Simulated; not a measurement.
**Property card for ScSiAu**

Level of theory: DFT r2SCAN, scalar-relativistic, plane waves, PAW.

Settings: cutoff 500 eV, Γ-centred mesh 12×12×6 on the computed 6-atom cell, Gaussian smearing of 0.10 eV; no spin polarisation.

The structure is relaxed at this level of theory with its symmetry kept. Whether it is the stable form of this composition wasn't checked.

```
CELL_PARAMETERS angstrom
4.22174 0.00000 0.00000
-2.11087 3.65613 0.00000
0.00000 0.00000 6.86979
ATOMIC_POSITIONS crystal
Sc 0.00000 0.00000 0.50000
Sc 0.00000 0.00000 0.00000
Si 0.33333 0.66667 0.29607
Si 0.33333 0.66667 0.70393
Au 0.66667 0.33333 0.21455
Au 0.66667 0.33333 0.78545
```

| Property | Result |
| --- | --- |
| Space group | P-6m2 (No. 187) |
| Volume per atom | 17.67 Å³ |
| Generalised Kohn–Sham band gap | none (metal) |
| Density of states at the Fermi level | 0.40 states/eV per cell |
| Löwdin character within 0.5 eV of the Fermi level | Sc 3d 70 %, Si 3p 14 %, Au 5d 7 %, unprojected 4 % |
| Bulk modulus | 120 GPa |
| Its pressure derivative | 4.5 |
| Bader charges (e) | Sc (1 in the cell) 1.57, Sc (1 in the cell) 1.68, Si (2 in the cell) -0.12, Au (2 in the cell) -1.51 |

Spin-orbit coupling is left out, which matters for the bands of heavy elements.

Cost: 6 runs of about 19 core-minutes in all, on Intel Xeon Platinum 8488C (Sapphire Rapids) (shared hosts).